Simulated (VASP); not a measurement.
Crystal: SiRh.

```xyz
8
Lattice="5.5485 0.0000 0.0000 0.0000 3.0880 0.0000 0.0000 0.0000 6.3882" Properties=species:S:1:pos:R:3 pbc="T T T"
Rh    2.7626    2.3160    1.8989
Rh    2.7859    0.7720    4.4893
Rh    5.5369    2.3160    1.2952
Rh    0.0117    0.7720    5.0930
Si    1.7540    2.3160    6.0277
Si    3.7946    0.7720    0.3605
Si    4.5282    2.3160    3.5546
Si    1.0203    0.7720    2.8336
```

The cell comes from a database or a generator and needn't be the stable form of this composition.

| Property | Result |
| --- | --- |
| Program | VASP 6.6.1 |
| Task | single point |
| Functional | PBE |
| Potentials or basis | VASP PAW PBE potentials, release 64 (Rh_pv, Si) |
| Cutoff | 520 eV |
| k mesh | 5 × 9 × 4 |
| Occupations | fermi-dirac, width 0.05 eV |
| Spin | no spin polarisation |

On this cell: pressure 3.7 GPa; largest force 0.106 eV/Å; band gap on the k mesh none (metal or under the smearing width).

The same run follows on a disturbed copy (atoms moved at random, drawn with an rms of 0.05 Å):

```
Rh Si
1.0
     5.54853    0.00000    0.00000
     0.00000    3.08801    0.00000
     0.00000    0.00000    6.38820
Rh Si
4 4
Direct
  0.50685 0.73498 0.29377
  0.50235 0.24324 0.70448
  0.00057 0.73933 0.20853
  0.00131 0.24478 0.79849
  0.32015 0.74634 0.94428
  0.69584 0.23444 0.05088
  0.81973 0.76741 0.54513
  0.18197 0.23074 0.44694
```

Problem. What changes?

Solution. The energy (extrapolated to zero smearing) moves by +17.1 meV/atom; pressure 4.6 GPa; largest force 1.172 eV/Å; band gap on the k mesh none (metal or under the smearing width).

Forces on the atoms (eV/Å):
```
Rh  -0.711  0.055  0.074
Rh   0.118  0.058 -0.483
Rh   0.528 -0.112 -0.861
Rh   0.427  0.183 -0.161
Si  -0.066 -0.064  0.016
Si  -0.723  0.080  0.451
Si  -0.239 -0.501  1.032
Si   0.666  0.301 -0.067
```

Stress tensor (GPa, compression positive):
```
 5.06  0.61 -0.74
 0.61  2.25  0.63
-0.74  0.63  6.38
```

Run times: of two timed runs behind this (PBE single point; inputs of 8 atoms), the shorter took 2.1 min of wall time and the longer 5.5 min, on one MPI rank of AMD EPYC 9R45 (Zen 5). Launch command: `mpirun -np 1 vasp_std > vasp.out`. The hosts were shared, so the times are rough.
